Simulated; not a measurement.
## Fe under changes of volume

One of the cells (10.054 Å³/atom); the others are scaled copies at fixed shape and fractional positions:

```
Fe
1.0
     2.45028    0.00000    0.00000
    -1.22514    2.12200    0.00000
     0.00000    0.00000    3.86738
Fe
2
Direct
  0.66667 0.33333 0.75000
  0.33333 0.66667 0.25000
```

This isn't the form of Fe at room conditions, which is bcc.

```yaml
Program: an electronic-structure code
Functional: r2SCAN
Potentials_or_basis: all-electron LAPW, scalar-relativistic
Cutoff: 334 eV (chosen from the basis error)
Basis_error_allowed: 0.001 eV/atom
k_mesh: 12 × 12 × 7
Occupations: fermi-dirac, width 0.05 eV
Spin: collinear spin, ferromagnetic start
Starting_moments: "[3.0, 3.0] μB"
```

| volume (Å³/atom) | energy over the lowest point (meV/atom) | pressure (GPa) | moment (μB per cell) |
| --- | --- | --- | --- |
| 9.463 | 246.50 | 36.0 | 0.00 |
| 9.660 | 245.97 | 63.8 | 5.07 |
| 9.857 | ? | ? | ? |
| 10.054 | 106.04 | 49.7 | 5.24 |
| 10.251 | 48.95 | 43.0 | 5.29 |
| 10.448 | 0.00 | 36.7 | 5.33 |

What does the run at 9.857 Å³/atom give?

Energy over the lowest point 171.66 meV/atom; pressure 56.8 GPa; moment 5.17 μB per cell.

The energies don't lie on one smooth curve, so no fit is given. The run at 9.463 Å³/atom lies farthest off; its moment of 0.00 μB against 5.07 to 5.33 μB shows that it ended in another magnetic state.

Energies are extrapolated to zero smearing.

Caveats: the starting moments weren't kept (some runs).

Time and hardware: 6 timed runs behind this (r2SCAN single point; inputs of 2 atoms) needed 36 s to 5.1 min of wall time each (median 58 s), on 2 threads of Arm Neoverse V1. Launch command: `dft run input.yaml --threads 2 --pin off --max-ram 6144MiB --backend cpu --events-out ev --progress --plain --runs-dir out`. The hosts were shared, and the program was a development build.
